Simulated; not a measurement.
The system is LaSb.

```xyz
2
Lattice="0.0000 3.2450 3.2450 3.2450 0.0000 3.2450 3.2450 3.2450 0.0000" Properties=species:S:1:pos:R:3 pbc="T T T"
La    0.0000    0.0000    0.0000
Sb    3.2450    3.2450    3.2450
```

| Item | Value |
| --- | --- |
| Program | unnamed code |
| Task | relaxation of cell and atoms |
| Functional | LDA |
| Potentials or basis | all-electron LAPW, scalar-relativistic |
| Basis error allowed | 0.001 eV/atom |
| k mesh | 7 × 7 × 7 |
| Occupations | fermi-dirac, width 0.05 eV |
| Spin | no spin polarisation |

At the start: volume 34.17 Å³/atom.

Task: How do energy, volume and symmetry change on relaxing?

Result: Over 5 steps the energy falls by 10.0 meV/atom and the volume is 32.82 Å³/atom (-4.0 %); space group Fm-3m (No. 225, to 0.05 Å).

Step by step:
```csv
step,energy change (eV),largest force (eV/Å),volume (Å³)
1,0.0000,0.0000,68.34
2,-0.0093,0.0000,63.78
3,-0.0199,0.0000,65.75
4,-0.0199,0.0000,65.64
5,-0.0199,0.0000,65.64
```

Final structure:
```cif
data_structure
_symmetry_space_group_name_H-M 'P 1'
_symmetry_Int_Tables_number 1
_cell_length_a 4.5279
_cell_length_b 4.5279
_cell_length_c 4.5279
_cell_angle_alpha 60.000
_cell_angle_beta 60.000
_cell_angle_gamma 60.000
_cell_volume 65.64
loop_
_atom_site_label
_atom_site_type_symbol
_atom_site_fract_x
_atom_site_fract_y
_atom_site_fract_z
_atom_site_occupancy
La1 La 0.00000 0.00000 0.00000 1
Sb1 Sb 0.50000 0.50000 0.50000 1
```

A run of the LDA cell relaxation behind this (2 atoms in its input) took 12 s of wall time on 2 threads of Arm Neoverse V1, with a peak memory of 0.29 GiB. Command: `dft run input.yaml --threads 2 --pin off --max-ram 6144MiB --backend cpu --events-out ev --progress --plain --runs-dir out`. The host was shared, and the program was a development build.
